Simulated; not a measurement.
**Stiffness of compounds in space group Fm-3m**

Computed with DFT, PBE, all-electron LAPW, scalar-relativistic.

All compounds have space group Fm-3m with 2 atoms in the primitive cell. V0, B0 and B0′ come from third-order Birch–Murnaghan fits to pressures at five volumes, with shape and internal coordinates held; prototypes and MP cells needn't be known phases. Spin-polarised runs start from parallel moments; other orders may lie lower.

Spin–orbit coupling is left out, though it moves levels of the heavy atoms by tenths of an eV or more.

MnSb: Mn 4a (0.000 0.000 0.000), Sb 4b (0.500 0.000 0.000); rocksalt type, relaxed by us; 11×11×11 mesh, smearing 0.03 eV; polarised, ending at 3.8 μB
LiH: Li 4a (0.000 0.000 0.000), H 4b (0.500 0.000 0.000); rocksalt type, relaxed by us; 14×14×14 mesh, smearing 0.08 eV; no spin
CsI: Cs 4a (0.000 0.000 0.000), I 4b (0.500 0.000 0.000); rocksalt type, relaxed by us; 9×9×9 mesh, smearing 0.05 eV; no spin
RbBr: Rb 4a (0.000 0.000 0.000), Br 4b (0.500 0.000 0.000); rocksalt type, relaxed by us; 9×9×9 mesh, smearing 0.05 eV; no spin
TiO: Ti 4a (0.000 0.000 0.000), O 4b (0.500 0.000 0.000); rocksalt type, relaxed by us; 14×14×14 mesh, smearing 0.05 eV; no spin
SrO: Sr 4a (0.000 0.000 0.000), O 4b (0.500 0.000 0.000); COD 1100027, reported, may be off; 8×8×8 mesh, smearing 0.02 eV; no spin

Task: Order the compounds by bulk modulus, lowest first.
A. LiH
B. TiO
C. CsI
D. RbBr
E. MnSb
F. SrO

Result: C (8 GPa), D (12 GPa), A (36 GPa), E (61 GPa), F (85 GPa), B (222 GPa).

Timing: 38 timed runs behind this (inputs of 2 atoms) took 2.4 to 61 s of wall time each (median 6 s), on one thread of various AMD EPYC, Arm Neoverse and Intel Xeon processors (where recorded). Launch command of the longest: `dft run input.yaml --threads 1 --pin off --max-ram 3072MiB --backend cpu --events-out ev --progress --plain --runs-dir out`. Some hosts were shared, and the program was a development build.
